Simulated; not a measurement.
Runs of the program on SbAs. It takes space group R3m (No. 160, trigonal). The conventional cell has a = 4.065 Å, b = 4.065 Å, c = 11.150 Å, α = 90.00°, β = 90.00°, γ = 120.00°. Around Sb (site symmetry 3m) lie 3 As at 2.73 Å. Around As (site symmetry 3m) lie 3 Sb at 2.73 Å. The cell is a database's computed one.

```tsv
task	level	cell	smearing	gap on the mesh (eV)	pressure (GPa)	relaxed volume (Å³/atom)	largest force (eV/Å)
relaxation of cell and atoms	PBE+D4	relaxed	fermi-dirac 0.05 eV	-	0.0	25.03	-
single point	PBE	as given	gaussian 0.025 eV	none	1.1	-	0.16
single point	PBE	as given	gaussian 0.028 eV	none	1.1	-	0.16
relaxation of cell and atoms	BLYP+D3(BJ)	relaxed	fermi-dirac 0.05 eV	none	0.0	(a)	-
single point	PBE	as given	gaussian 0.027 eV	none	1.1	-	0.16
single point	PBE	as given	gaussian 0.026 eV	none	1.1	-	0.16
relaxation of cell and atoms	BLYP+D4	relaxed	fermi-dirac 0.05 eV	none	0.0	26.15	-
relaxation of cell and atoms	PBE+D3(BJ)	relaxed	fermi-dirac 0.05 eV	-	0.0	25.04	-
```

Alike in all rows: potentials or basis built-in PAW; no spin polarisation; k mesh 8 × 8 × 8; cutoff (eV) 420.

Question: Fill in the values left out.

Answer: (a) 25.62.

Caveats: the plane-wave basis is chosen anew once the cell has moved, so the energies of steps on either side of that aren't comparable (some runs); pairwise dispersion overbinds metals, which lowers pressure and volume (some runs); the PAW data sets come from PBE, with cores solved anew for the run's functional, which leaves a small shift of forces and pressure (some runs).

A k mesh can miss the band edges, and the runs leave out spin-orbit coupling on As, Sb.

A gap of «none» marks a metal or a gap under the smearing width.

Wall time of the runs with 2 atoms in the input: PBE single point (4 runs), 5.4 to 7.2 s each; BLYP+D4 cell relaxation, 30 s; PBE+D4 cell relaxation, 34 s; PBE+D3(BJ) cell relaxation, 35 s; BLYP+D3(BJ) cell relaxation, 36 s. They ran on 2 threads of Intel Xeon at 2.5 GHz (Skylake/Cascade Lake). The times give a sense of scale, and aren't a controlled comparison. The hosts were shared, so the times are rough. The program was a development build.
